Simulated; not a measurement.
Take a crystal in which Si has been replaced by Sn on all its sites, with the cell rescaled by a rough guess (in some cases also distorted within its space group) and nothing relaxed:

```
CELL_PARAMETERS angstrom
1.76651 -2.39265 0.00000
1.76651 2.39265 0.00000
0.00000 0.00000 8.74274
ATOMIC_POSITIONS crystal
Nb 0.50000 0.50000 0.77266
Nb 0.00000 0.00000 0.50000
Nb 0.50000 0.50000 0.22734
Sn 0.00000 0.00000 0.00000
```

The calculation used an electronic-structure code, DFT PBE, scalar-relativistic, plane waves, PAW.

Settings: cutoff 420 eV, Γ-centred mesh 14×14×6 on the computed 4-atom cell, Gaussian smearing of 0.10 eV; no spin polarisation.

Problem. Will this cell want to expand or contract, and how hard?

Solution. The pressure is 9.6 GPa (positive in compression), so the cell would expand.

Problem. Is it a metal on this mesh?

Solution. Yes, a band crosses the Fermi level.

Problem. What is its energy against the elements in their standard states?

Solution. +0.216 eV/atom at this unrelaxed geometry, with the elements in the same functional.

Cost: 3 timed runs behind this needed 4.8 to 49 s of wall time each, on one thread (processor not recorded). Of these: PBE single point, 49 s. Launch command of the longest: `dft run input.yaml --threads 1 --pin off --max-ram 1331MiB --backend cpu --events-out ev --progress --plain --runs-dir out`. The program was a development build.
